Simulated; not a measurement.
## Response of TiPbO₃ to small distortions

```xyz
5
Lattice="3.8992 0.0000 0.0000 0.0000 3.8992 0.0000 0.0000 0.0000 4.1499" Properties=species:S:1:pos:R:3 pbc="T T T"
Ti    1.9496    1.9496    2.2335
Pb    0.0000    0.0000    0.0000
O     1.9496    1.9496    0.4689
O     1.9496    0.0000    2.5522
O     0.0000    1.9496    2.5522
```

Atoms are numbered in the order listed.

The conventional cell has a = 3.899 Å, b = 3.899 Å, c = 4.150 Å, α = 90.00°, β = 90.00°, γ = 90.00°. Around Ti (atom 1) lie 5 O at 1.76 to 1.98 Å. Pb (atom 2) has 8 O at 2.52 to 2.80 Å as nearest neighbours. O (atom 3) is surrounded by 1 Ti at 1.76 Å. O (atom 4) has 2 Ti at 1.98 Å as nearest neighbours.

Structure: COD 2107521, as refined from experiment and not relaxed.

Spin–orbit coupling is left out, though it moves levels of the heavy atoms by tenths of an eV or more.

Level of theory: DFT, PBEsol, all-electron PAW with datasets made for the crystal, scalar-relativistic.

The runs use a Γ-centred 9×9×8 k mesh, Fermi–Dirac smearing of 0.03 eV, cutoff 540 eV (chosen by the program for this cell), no spin polarisation.

The unchanged cell is at -1.01 GPa.

x, y and z are the Cartesian axes of the cell as listed; fractional coordinates follow a strain, and an engineering shear is twice the off-diagonal strain component.

(1) With this change (equal xy, yz and zx engineering shear strains of -3 %), what becomes of the energy and stress and forces and gap?

With equal xy, yz and zx engineering shear strains of -1 %: energy change +1 meV/atom; stress change (xx, yy, zz, yz, xz, xy) 0.02, 0.02, 0.02, 0.85, 0.85, 0.99 GPa, compression positive; change of the force on Pb2 (0.031, 0.031, 0.002) eV/Å; gap on the k mesh 1.83 → 1.82 eV.

With equal xy, yz and zx engineering shear strains of +2 %: energy change +4 meV/atom; stress change (xx, yy, zz, yz, xz, xy) 0.10, 0.10, 0.08, -1.68, -1.68, -1.96 GPa, compression positive; change of the force on Pb2 (-0.063, -0.063, 0.008) eV/Å; gap on the k mesh 1.83 → 1.81 eV.

With equal xy, yz and zx engineering shear strains of -2 %: energy change +4 meV/atom; stress change (xx, yy, zz, yz, xz, xy) 0.10, 0.10, 0.08, 1.70, 1.70, 1.99 GPa, compression positive; change of the force on Pb2 (0.063, 0.063, 0.008) eV/Å; gap on the k mesh 1.83 → 1.80 eV.

With equal xy, yz and zx engineering shear strains of +1 %: energy change +1 meV/atom; stress change (xx, yy, zz, yz, xz, xy) 0.02, 0.02, 0.02, -0.84, -0.84, -0.98 GPa, compression positive; change of the force on Pb2 (-0.031, -0.031, 0.002) eV/Å; gap on the k mesh 1.83 → 1.82 eV.

(2) With this change (equal xy, yz and zx engineering shear strains of +3 %), what becomes of the energy and stress and forces and gap?

## Answers

(1) Energy change +10 meV/atom; stress change (xx, yy, zz, yz, xz, xy) 0.22, 0.22, 0.19, 2.55, 2.55, 2.99 GPa, compression positive; change of the force on Pb2 (0.095, 0.095, 0.019) eV/Å; gap on the k mesh 1.83 → 1.77 eV.

(2) Energy change +9 meV/atom; stress change (xx, yy, zz, yz, xz, xy) 0.21, 0.21, 0.19, -2.51, -2.51, -2.94 GPa, compression positive; change of the force on Pb2 (-0.094, -0.094, 0.018) eV/Å; gap on the k mesh 1.83 → 1.78 eV.

Time and hardware: 7 timed runs behind this (inputs of 5 atoms) took 80 s to 2.1 min of wall time each (median 2 min), on 2 threads of Arm Neoverse V2 or Intel Xeon Platinum 8488C (Sapphire Rapids). Launch command: `dft run input.yaml --threads 2 --pin off --max-ram 8192MiB --backend cpu --events-out ev --progress --plain --runs-dir out`. The hosts were shared with other jobs. The program was a development build.
